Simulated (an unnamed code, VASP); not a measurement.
# InAs: VASP beside the unnamed code, part 2 of 5

Aim: how closely do two programs agree when they are given the same cell, functional and k mesh? The structure shown is the end of the unnamed-code relaxation below.

VASP 6.6.1 and the unnamed code.

So far: The starting structure; the unnamed code: relaxation, PBEsol.

## Step 3: VASP: single point, PBEsol, pair 1

Level of this step: PBEsol; plane waves and PAW (As, In_d) (VASP).

The same cell, functional, mesh and smearing now go to VASP, with its own data sets.

Lines of VASP's logs that name or quote its potential files are left out.

INCAR reads:

```
SYSTEM = InAs
PREC = Accurate
ENCUT = 500
EDIFF = 1E-06
NELM = 120
ISMEAR = 0
SIGMA = 0.015
LREAL = .FALSE.
ALGO = Normal
GGA = PS
NBANDS = 15
LORBIT = 11
LWAVE = .FALSE.
LCHARG = .FALSE.
ISIF = 2
ISYM = 2
LASPH = .TRUE.
GGA_COMPAT = .FALSE.
EFERMI = MIDGAP
KPAR = 2
```

POSCAR reads:

```
InAs
1.0
   -0.0968224301      3.0381532983      3.0381532983
    3.0381532983     -0.0968224301      3.0381532983
    3.0381532983      3.0381532983     -0.0968224301
As In
1 1
Direct
    0.7474410537      0.7474410537      0.7474410537
    0.0025589463      0.0025589463      0.0025589463
```

KPOINTS reads:

```
Points of the shifted mesh
1728
Reciprocal
 0.0416666667  0.0416666667  0.0416666667 1
 0.0416666667  0.0416666667  0.1250000000 1
 0.0416666667  0.0416666667  0.2083333333 1
 0.0416666667  0.0416666667  0.2916666667 1
 0.0416666667  0.0416666667  0.3750000000 1
 0.0416666667  0.0416666667  0.4583333333 1
 0.0416666667  0.0416666667  0.5416666667 1
 0.0416666667  0.0416666667  0.6250000000 1
 0.0416666667  0.0416666667  0.7083333333 1
 0.0416666667  0.0416666667  0.7916666667 1
 0.0416666667  0.0416666667  0.8750000000 1
 0.0416666667  0.0416666667  0.9583333333 1
 0.0416666667  0.1250000000  0.0416666667 1
 0.0416666667  0.1250000000  0.1250000000 1
 0.0416666667  0.1250000000  0.2083333333 1
 0.0416666667  0.1250000000  0.2916666667 1
 0.0416666667  0.1250000000  0.3750000000 1
 0.0416666667  0.1250000000  0.4583333333 1
 0.0416666667  0.1250000000  0.5416666667 1
 0.0416666667  0.1250000000  0.6250000000 1
 0.0416666667  0.1250000000  0.7083333333 1
 0.0416666667  0.1250000000  0.7916666667 1
 0.0416666667  0.1250000000  0.8750000000 1
 0.0416666667  0.1250000000  0.9583333333 1
 0.0416666667  0.2083333333  0.0416666667 1
 0.0416666667  0.2083333333  0.1250000000 1
 0.0416666667  0.2083333333  0.2083333333 1
 0.0416666667  0.2083333333  0.2916666667 1
 0.0416666667  0.2083333333  0.3750000000 1
 0.0416666667  0.2083333333  0.4583333333 1
 0.0416666667  0.2083333333  0.5416666667 1
 0.0416666667  0.2083333333  0.6250000000 1
 0.0416666667  0.2083333333  0.7083333333 1
 0.0416666667  0.2083333333  0.7916666667 1
 0.0416666667  0.2083333333  0.8750000000 1
 0.0416666667  0.2083333333  0.9583333333 1
 0.0416666667  0.2916666667  0.0416666667 1
 0.0416666667  0.2916666667  0.1250000000 1
 0.0416666667  0.2916666667  0.2083333333 1
 0.0416666667  0.2916666667  0.2916666667 1
 0.0416666667  0.2916666667  0.3750000000 1
 0.0416666667  0.2916666667  0.4583333333 1
 0.0416666667  0.2916666667  0.5416666667 1
 0.0416666667  0.2916666667  0.6250000000 1
 0.0416666667  0.2916666667  0.7083333333 1
 0.0416666667  0.2916666667  0.7916666667 1
 0.0416666667  0.2916666667  0.8750000000 1
 0.0416666667  0.2916666667  0.9583333333 1
 0.0416666667  0.3750000000  0.0416666667 1
 0.0416666667  0.3750000000  0.1250000000 1
 0.0416666667  0.3750000000  0.2083333333 1
 0.0416666667  0.3750000000  0.2916666667 1
 0.0416666667  0.3750000000  0.3750000000 1
 0.0416666667  0.3750000000  0.4583333333 1
 0.0416666667  0.3750000000  0.5416666667 1
 0.0416666667  0.3750000000  0.6250000000 1
 0.0416666667  0.3750000000  0.7083333333 1
 0.0416666667  0.3750000000  0.7916666667 1
 0.0416666667  0.3750000000  0.8750000000 1
 0.0416666667  0.3750000000  0.9583333333 1
 0.0416666667  0.4583333333  0.0416666667 1
 0.0416666667  0.4583333333  0.1250000000 1
 0.0416666667  0.4583333333  0.2083333333 1
 0.0416666667  0.4583333333  0.2916666667 1
 0.0416666667  0.4583333333  0.3750000000 1
 0.0416666667  0.4583333333  0.4583333333 1
 0.0416666667  0.4583333333  0.5416666667 1
 0.0416666667  0.4583333333  0.6250000000 1
 0.0416666667  0.4583333333  0.7083333333 1
 0.0416666667  0.4583333333  0.7916666667 1
 0.0416666667  0.4583333333  0.8750000000 1
 0.0416666667  0.4583333333  0.9583333333 1
 0.0416666667  0.5416666667  0.0416666667 1
 0.0416666667  0.5416666667  0.1250000000 1
 0.0416666667  0.5416666667  0.2083333333 1
 0.0416666667  0.5416666667  0.2916666667 1
 0.0416666667  0.5416666667  0.3750000000 1
 0.0416666667  0.5416666667  0.4583333333 1
 0.0416666667  0.5416666667  0.5416666667 1
 0.0416666667  0.5416666667  0.6250000000 1
 0.0416666667  0.5416666667  0.7083333333 1
 0.0416666667  0.5416666667  0.7916666667 1
 0.0416666667  0.5416666667  0.8750000000 1
 0.0416666667  0.5416666667  0.9583333333 1
 0.0416666667  0.6250000000  0.0416666667 1
 0.0416666667  0.6250000000  0.1250000000 1
 0.0416666667  0.6250000000  0.2083333333 1
 0.0416666667  0.6250000000  0.2916666667 1
 0.0416666667  0.6250000000  0.3750000000 1
 0.0416666667  0.6250000000  0.4583333333 1
 0.0416666667  0.6250000000  0.5416666667 1
 0.0416666667  0.6250000000  0.6250000000 1
 0.0416666667  0.6250000000  0.7083333333 1
 0.0416666667  0.6250000000  0.7916666667 1
 0.0416666667  0.6250000000  0.8750000000 1
 0.0416666667  0.6250000000  0.9583333333 1
 0.0416666667  0.7083333333  0.0416666667 1
 0.0416666667  0.7083333333  0.1250000000 1
 0.0416666667  0.7083333333  0.2083333333 1
 0.0416666667  0.7083333333  0.2916666667 1
 0.0416666667  0.7083333333  0.3750000000 1
 0.0416666667  0.7083333333  0.4583333333 1
 0.0416666667  0.7083333333  0.5416666667 1
 0.0416666667  0.7083333333  0.6250000000 1
 0.0416666667  0.7083333333  0.7083333333 1
 0.0416666667  0.7083333333  0.7916666667 1
 0.0416666667  0.7083333333  0.8750000000 1
 0.0416666667  0.7083333333  0.9583333333 1
 0.0416666667  0.7916666667  0.0416666667 1
 0.0416666667  0.7916666667  0.1250000000 1
 0.0416666667  0.7916666667  0.2083333333 1
 0.0416666667  0.7916666667  0.2916666667 1
[... 1390 lines left out ...]
 0.8750000000  0.4583333333  0.1250000000 1
 0.8750000000  0.4583333333  0.2083333333 1
 0.8750000000  0.4583333333  0.2916666667 1
 0.8750000000  0.4583333333  0.3750000000 1
 0.8750000000  0.4583333333  0.4583333333 1
 0.8750000000  0.4583333333  0.5416666667 1
 0.8750000000  0.4583333333  0.6250000000 1
 0.8750000000  0.4583333333  0.7083333333 1
 0.8750000000  0.4583333333  0.7916666667 1
 0.8750000000  0.4583333333  0.8750000000 1
 0.8750000000  0.4583333333  0.9583333333 1
 0.8750000000  0.5416666667  0.0416666667 1
 0.8750000000  0.5416666667  0.1250000000 1
 0.8750000000  0.5416666667  0.2083333333 1
 0.8750000000  0.5416666667  0.2916666667 1
 0.8750000000  0.5416666667  0.3750000000 1
 0.8750000000  0.5416666667  0.4583333333 1
 0.8750000000  0.5416666667  0.5416666667 1
 0.8750000000  0.5416666667  0.6250000000 1
 0.8750000000  0.5416666667  0.7083333333 1
 0.8750000000  0.5416666667  0.7916666667 1
 0.8750000000  0.5416666667  0.8750000000 1
 0.8750000000  0.5416666667  0.9583333333 1
 0.8750000000  0.6250000000  0.0416666667 1
 0.8750000000  0.6250000000  0.1250000000 1
 0.8750000000  0.6250000000  0.2083333333 1
 0.8750000000  0.6250000000  0.2916666667 1
 0.8750000000  0.6250000000  0.3750000000 1
 0.8750000000  0.6250000000  0.4583333333 1
 0.8750000000  0.6250000000  0.5416666667 1
 0.8750000000  0.6250000000  0.6250000000 1
 0.8750000000  0.6250000000  0.7083333333 1
 0.8750000000  0.6250000000  0.7916666667 1
 0.8750000000  0.6250000000  0.8750000000 1
 0.8750000000  0.6250000000  0.9583333333 1
 0.8750000000  0.7083333333  0.0416666667 1
 0.8750000000  0.7083333333  0.1250000000 1
 0.8750000000  0.7083333333  0.2083333333 1
 0.8750000000  0.7083333333  0.2916666667 1
 0.8750000000  0.7083333333  0.3750000000 1
 0.8750000000  0.7083333333  0.4583333333 1
 0.8750000000  0.7083333333  0.5416666667 1
 0.8750000000  0.7083333333  0.6250000000 1
 0.8750000000  0.7083333333  0.7083333333 1
 0.8750000000  0.7083333333  0.7916666667 1
 0.8750000000  0.7083333333  0.8750000000 1
 0.8750000000  0.7083333333  0.9583333333 1
 0.8750000000  0.7916666667  0.0416666667 1
 0.8750000000  0.7916666667  0.1250000000 1
 0.8750000000  0.7916666667  0.2083333333 1
 0.8750000000  0.7916666667  0.2916666667 1
 0.8750000000  0.7916666667  0.3750000000 1
 0.8750000000  0.7916666667  0.4583333333 1
 0.8750000000  0.7916666667  0.5416666667 1
 0.8750000000  0.7916666667  0.6250000000 1
 0.8750000000  0.7916666667  0.7083333333 1
 0.8750000000  0.7916666667  0.7916666667 1
 0.8750000000  0.7916666667  0.8750000000 1
 0.8750000000  0.7916666667  0.9583333333 1
 0.8750000000  0.8750000000  0.0416666667 1
 0.8750000000  0.8750000000  0.1250000000 1
 0.8750000000  0.8750000000  0.2083333333 1
 0.8750000000  0.8750000000  0.2916666667 1
 0.8750000000  0.8750000000  0.3750000000 1
 0.8750000000  0.8750000000  0.4583333333 1
 0.8750000000  0.8750000000  0.5416666667 1
 0.8750000000  0.8750000000  0.6250000000 1
 0.8750000000  0.8750000000  0.7083333333 1
 0.8750000000  0.8750000000  0.7916666667 1
 0.8750000000  0.8750000000  0.8750000000 1
 0.8750000000  0.8750000000  0.9583333333 1
 0.8750000000  0.9583333333  0.0416666667 1
 0.8750000000  0.9583333333  0.1250000000 1
 0.8750000000  0.9583333333  0.2083333333 1
 0.8750000000  0.9583333333  0.2916666667 1
 0.8750000000  0.9583333333  0.3750000000 1
 0.8750000000  0.9583333333  0.4583333333 1
 0.8750000000  0.9583333333  0.5416666667 1
 0.8750000000  0.9583333333  0.6250000000 1
 0.8750000000  0.9583333333  0.7083333333 1
 0.8750000000  0.9583333333  0.7916666667 1
 0.8750000000  0.9583333333  0.8750000000 1
 0.8750000000  0.9583333333  0.9583333333 1
 0.9583333333  0.0416666667  0.0416666667 1
 0.9583333333  0.0416666667  0.1250000000 1
 0.9583333333  0.0416666667  0.2083333333 1
 0.9583333333  0.0416666667  0.2916666667 1
 0.9583333333  0.0416666667  0.3750000000 1
 0.9583333333  0.0416666667  0.4583333333 1
 0.9583333333  0.0416666667  0.5416666667 1
 0.9583333333  0.0416666667  0.6250000000 1
 0.9583333333  0.0416666667  0.7083333333 1
 0.9583333333  0.0416666667  0.7916666667 1
 0.9583333333  0.0416666667  0.8750000000 1
 0.9583333333  0.0416666667  0.9583333333 1
 0.9583333333  0.1250000000  0.0416666667 1
 0.9583333333  0.1250000000  0.1250000000 1
 0.9583333333  0.1250000000  0.2083333333 1
 0.9583333333  0.1250000000  0.2916666667 1
 0.9583333333  0.1250000000  0.3750000000 1
 0.9583333333  0.1250000000  0.4583333333 1
 0.9583333333  0.1250000000  0.5416666667 1
 0.9583333333  0.1250000000  0.6250000000 1
 0.9583333333  0.1250000000  0.7083333333 1
 0.9583333333  0.1250000000  0.7916666667 1
 0.9583333333  0.1250000000  0.8750000000 1
 0.9583333333  0.1250000000  0.9583333333 1
 0.9583333333  0.2083333333  0.0416666667 1
 0.9583333333  0.2083333333  0.1250000000 1
 0.9583333333  0.2083333333  0.2083333333 1
 0.9583333333  0.2083333333  0.2916666667 1
 0.9583333333  0.2083333333  0.3750000000 1
 0.9583333333  0.2083333333  0.4583333333 1
 0.9583333333  0.2083333333  0.5416666667 1
 0.9583333333  0.2083333333  0.6250000000 1
 0.9583333333  0.2083333333  0.7083333333 1
 0.9583333333  0.2083333333  0.7916666667 1
 0.9583333333  0.2083333333  0.8750000000 1
 0.9583333333  0.2083333333  0.9583333333 1
 0.9583333333  0.2916666667  0.0416666667 1
 0.9583333333  0.2916666667  0.1250000000 1
 0.9583333333  0.2916666667  0.2083333333 1
 0.9583333333  0.2916666667  0.2916666667 1
 0.9583333333  0.2916666667  0.3750000000 1
 0.9583333333  0.2916666667  0.4583333333 1
 0.9583333333  0.2916666667  0.5416666667 1
 0.9583333333  0.2916666667  0.6250000000 1
 0.9583333333  0.2916666667  0.7083333333 1
 0.9583333333  0.2916666667  0.7916666667 1
 0.9583333333  0.2916666667  0.8750000000 1
 0.9583333333  0.2916666667  0.9583333333 1
 0.9583333333  0.3750000000  0.0416666667 1
 0.9583333333  0.3750000000  0.1250000000 1
 0.9583333333  0.3750000000  0.2083333333 1
 0.9583333333  0.3750000000  0.2916666667 1
 0.9583333333  0.3750000000  0.3750000000 1
 0.9583333333  0.3750000000  0.4583333333 1
 0.9583333333  0.3750000000  0.5416666667 1
 0.9583333333  0.3750000000  0.6250000000 1
 0.9583333333  0.3750000000  0.7083333333 1
 0.9583333333  0.3750000000  0.7916666667 1
 0.9583333333  0.3750000000  0.8750000000 1
 0.9583333333  0.3750000000  0.9583333333 1
 0.9583333333  0.4583333333  0.0416666667 1
 0.9583333333  0.4583333333  0.1250000000 1
 0.9583333333  0.4583333333  0.2083333333 1
 0.9583333333  0.4583333333  0.2916666667 1
 0.9583333333  0.4583333333  0.3750000000 1
 0.9583333333  0.4583333333  0.4583333333 1
 0.9583333333  0.4583333333  0.5416666667 1
 0.9583333333  0.4583333333  0.6250000000 1
 0.9583333333  0.4583333333  0.7083333333 1
 0.9583333333  0.4583333333  0.7916666667 1
 0.9583333333  0.4583333333  0.8750000000 1
 0.9583333333  0.4583333333  0.9583333333 1
 0.9583333333  0.5416666667  0.0416666667 1
 0.9583333333  0.5416666667  0.1250000000 1
 0.9583333333  0.5416666667  0.2083333333 1
 0.9583333333  0.5416666667  0.2916666667 1
 0.9583333333  0.5416666667  0.3750000000 1
 0.9583333333  0.5416666667  0.4583333333 1
 0.9583333333  0.5416666667  0.5416666667 1
 0.9583333333  0.5416666667  0.6250000000 1
 0.9583333333  0.5416666667  0.7083333333 1
 0.9583333333  0.5416666667  0.7916666667 1
 0.9583333333  0.5416666667  0.8750000000 1
 0.9583333333  0.5416666667  0.9583333333 1
 0.9583333333  0.6250000000  0.0416666667 1
 0.9583333333  0.6250000000  0.1250000000 1
 0.9583333333  0.6250000000  0.2083333333 1
 0.9583333333  0.6250000000  0.2916666667 1
 0.9583333333  0.6250000000  0.3750000000 1
 0.9583333333  0.6250000000  0.4583333333 1
 0.9583333333  0.6250000000  0.5416666667 1
 0.9583333333  0.6250000000  0.6250000000 1
 0.9583333333  0.6250000000  0.7083333333 1
 0.9583333333  0.6250000000  0.7916666667 1
 0.9583333333  0.6250000000  0.8750000000 1
 0.9583333333  0.6250000000  0.9583333333 1
 0.9583333333  0.7083333333  0.0416666667 1
 0.9583333333  0.7083333333  0.1250000000 1
 0.9583333333  0.7083333333  0.2083333333 1
 0.9583333333  0.7083333333  0.2916666667 1
 0.9583333333  0.7083333333  0.3750000000 1
 0.9583333333  0.7083333333  0.4583333333 1
 0.9583333333  0.7083333333  0.5416666667 1
 0.9583333333  0.7083333333  0.6250000000 1
 0.9583333333  0.7083333333  0.7083333333 1
 0.9583333333  0.7083333333  0.7916666667 1
 0.9583333333  0.7083333333  0.8750000000 1
 0.9583333333  0.7083333333  0.9583333333 1
 0.9583333333  0.7916666667  0.0416666667 1
 0.9583333333  0.7916666667  0.1250000000 1
 0.9583333333  0.7916666667  0.2083333333 1
 0.9583333333  0.7916666667  0.2916666667 1
 0.9583333333  0.7916666667  0.3750000000 1
 0.9583333333  0.7916666667  0.4583333333 1
 0.9583333333  0.7916666667  0.5416666667 1
 0.9583333333  0.7916666667  0.6250000000 1
 0.9583333333  0.7916666667  0.7083333333 1
 0.9583333333  0.7916666667  0.7916666667 1
 0.9583333333  0.7916666667  0.8750000000 1
 0.9583333333  0.7916666667  0.9583333333 1
 0.9583333333  0.8750000000  0.0416666667 1
 0.9583333333  0.8750000000  0.1250000000 1
 0.9583333333  0.8750000000  0.2083333333 1
 0.9583333333  0.8750000000  0.2916666667 1
 0.9583333333  0.8750000000  0.3750000000 1
 0.9583333333  0.8750000000  0.4583333333 1
 0.9583333333  0.8750000000  0.5416666667 1
 0.9583333333  0.8750000000  0.6250000000 1
 0.9583333333  0.8750000000  0.7083333333 1
 0.9583333333  0.8750000000  0.7916666667 1
 0.9583333333  0.8750000000  0.8750000000 1
 0.9583333333  0.8750000000  0.9583333333 1
 0.9583333333  0.9583333333  0.0416666667 1
 0.9583333333  0.9583333333  0.1250000000 1
 0.9583333333  0.9583333333  0.2083333333 1
 0.9583333333  0.9583333333  0.2916666667 1
 0.9583333333  0.9583333333  0.3750000000 1
 0.9583333333  0.9583333333  0.4583333333 1
 0.9583333333  0.9583333333  0.5416666667 1
 0.9583333333  0.9583333333  0.6250000000 1
 0.9583333333  0.9583333333  0.7083333333 1
 0.9583333333  0.9583333333  0.7916666667 1
 0.9583333333  0.9583333333  0.8750000000 1
 0.9583333333  0.9583333333  0.9583333333 1
```

PAW data sets: As and In_d (PBE family, release 64).

Launch:

```
$ mpirun -np 2 vasp_std
```

The log of the run:

```text
[banner, memory and clock lines left out]
running    2 mpi-ranks, on    1 nodes
 distrk:  each k-point on    1 cores,    2 groups
 distr:  one band on    1 cores,    1 groups

 POSCAR found type information on POSCAR AsIn
 POSCAR found :  2 types and       2 ions
|                                                                             |
|               ----> ADVICE to this user running VASP <----                  |
|                                                                             |
|     You enforced a specific xc type in the INCAR file but a different       |
|     [... a line on the potential file left out ...]
|     I HOPE YOU KNOW WHAT YOU ARE DOING!                                     |
|                                                                             |

 LDA part: xc-table for (Slater+PW92), standard interpolation
 POSCAR, INCAR and KPOINTS ok, starting setup
 FFT: planning ... GRIDC
 FFT: planning ... GRID_SOFT
 FFT: planning ... GRID
 WAVECAR not read
 entering main loop
       N       E                     dE             d eps       ncg     rms          rms(c)
DAV:   1     0.110913032594E+03    0.11091E+03   -0.81419E+03 52043   0.123E+03
DAV:   2    -0.972599942995E+00   -0.11189E+03   -0.10766E+03 55907   0.296E+02
DAV:   3    -0.853404047171E+01   -0.75614E+01   -0.75172E+01 66610   0.783E+01
DAV:   4    -0.872866858637E+01   -0.19463E+00   -0.19457E+00 63710   0.142E+01
DAV:   5    -0.873731519675E+01   -0.86466E-02   -0.86464E-02 78363   0.252E+00    0.402E+00
DAV:   6    -0.848629413716E+01    0.25102E+00   -0.39961E-01 81451   0.113E+01    0.219E+00
DAV:   7    -0.845923742091E+01    0.27057E-01   -0.10030E-01 70855   0.307E+00    0.662E-01
DAV:   8    -0.845778511780E+01    0.14523E-02   -0.11187E-02 66665   0.125E+00    0.170E-01
DAV:   9    -0.845804992858E+01   -0.26481E-03   -0.85063E-04 64847   0.285E-01    0.970E-02
DAV:  10    -0.845811132049E+01   -0.61392E-04   -0.10678E-04 80669   0.133E-01    0.578E-02
DAV:  11    -0.845813160746E+01   -0.20287E-04   -0.52732E-05 60702   0.930E-02    0.409E-02
DAV:  12    -0.845813150909E+01    0.98377E-07   -0.48011E-06 57259   0.199E-02
   1 F= -.84581315E+01 E0= -.84581315E+01  d E =-.272871E-57
```

(Continued in part 3 of 5.)

[Lines on the potential files, build, host, timing and source positions are cut from VASP's logs without a mark.]

[Logs are printed without paths, hosts, clocks, repeated set-up lines and the standing remarks that a program may print on its own settings, such as how far it seeks lower states.]

[Hosts, paths, dates, database ids (printed as entryN), source tags and the programs' standing remarks are cut or masked in the printed files.]

[VASP runs that did not converge can be left out without a line of their own.]
